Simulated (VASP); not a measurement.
A run of VASP 6.6.1 is set up as follows.

File INCAR:

```
ALGO     = Fast           # electronic algorithm
EDIFF    = 1E-6           # SCF threshold, eV
EDIFFG   = -0.04          # ionic threshold
ENCUT    = 600            # plane-wave cutoff, eV
GGA      = PE             # functional
IBRION   = 2              # ionic algorithm
ISIF     = 3              # what is computed and relaxed
ISMEAR   = 0              # smearing method
LASPH    = T              # aspherical terms in the spheres
LCHARG   = F              # write CHGCAR
LREAL    = F              # projectors in reciprocal space
LWAVE    = F              # write WAVECAR
NELM     = 100            # most SCF steps
NSW      = 60             # ionic steps
PREC     = Accurate       # precision mode
SIGMA    = 0.1            # smearing width, eV
```

KPOINTS

```
k-points
0
Gamma
  4 4 2
```

Contents of POSCAR:

```
Al6Ru
1.0
    3.7297720000     -3.2601280000      0.0000000000
    3.7297720000      3.2601280000      0.0000000000
    0.0000000000      0.0000000000      8.9130050000
Al Ru
12 2
Direct
    0.3190150000      0.3190150000      0.0000000000
    0.6809850000      0.6809850000      0.5000000000
    0.6809850000      0.6809850000      0.0000000000
    0.3190150000      0.3190150000      0.5000000000
    0.8571990000      0.1428010000      0.0984100000
    0.1428010000      0.8571990000      0.5984100000
    0.8571990000      0.1428010000      0.4015900000
    0.1428010000      0.8571990000      0.9015900000
    0.0210460000      0.6172270000      0.2500000000
    0.9789540000      0.3827730000      0.7500000000
    0.3827730000      0.9789540000      0.2500000000
    0.6172270000      0.0210460000      0.7500000000
    0.5350270000      0.4649730000      0.2500000000
    0.4649730000      0.5350270000      0.7500000000
```

Potentials or basis: VASP PAW PBE potentials, release 64 (Al, Ru_pv).

Run with:

```console
$ cat potpaw_PBE.64/Al/POTCAR potpaw_PBE.64/Ru_pv/POTCAR > POTCAR
$ mpirun -np 1 vasp_std > vasp.out
```

Question: What does it give for the band gap on the k mesh?

Answer: None (metal or under the smearing width).

Question: Predict the space group after relaxing (to 0.05 Å).

Answer: Cmcm (No. 63).

Question: What does it give for the relaxed volume?

Answer: 15.88 Å³/atom.

Final structure:
```xyz
14
Lattice="3.7603 -3.2991 0.0000 3.7603 3.2991 0.0000 0.0000 0.0000 8.9627" Properties=species:S:1:pos:R:3 pbc="T T T"
Al    2.4003    0.0000    0.0000
Al    5.1203    0.0000    4.4814
Al    5.1203    0.0000    0.0000
Al    2.4003    0.0000    4.4814
Al    3.7603   -2.3585    0.8869
Al    3.7603    2.3585    5.3683
Al    3.7603   -2.3585    3.5944
Al    3.7603    2.3585    8.0758
Al    2.4074    1.9696    2.2407
Al    5.1133   -1.9696    6.7221
Al    5.1133    1.9696    2.2407
Al    2.4074   -1.9696    6.7221
Ru    3.7603   -0.2336    2.2407
Ru    3.7603    0.2336    6.7221
```

Cost: the PBE cell relaxation behind this (14 atoms in its input) took 4.6 min of wall time on one MPI rank of Intel Xeon 6975P-C (Granite Rapids). The host was shared, so the time is rough.
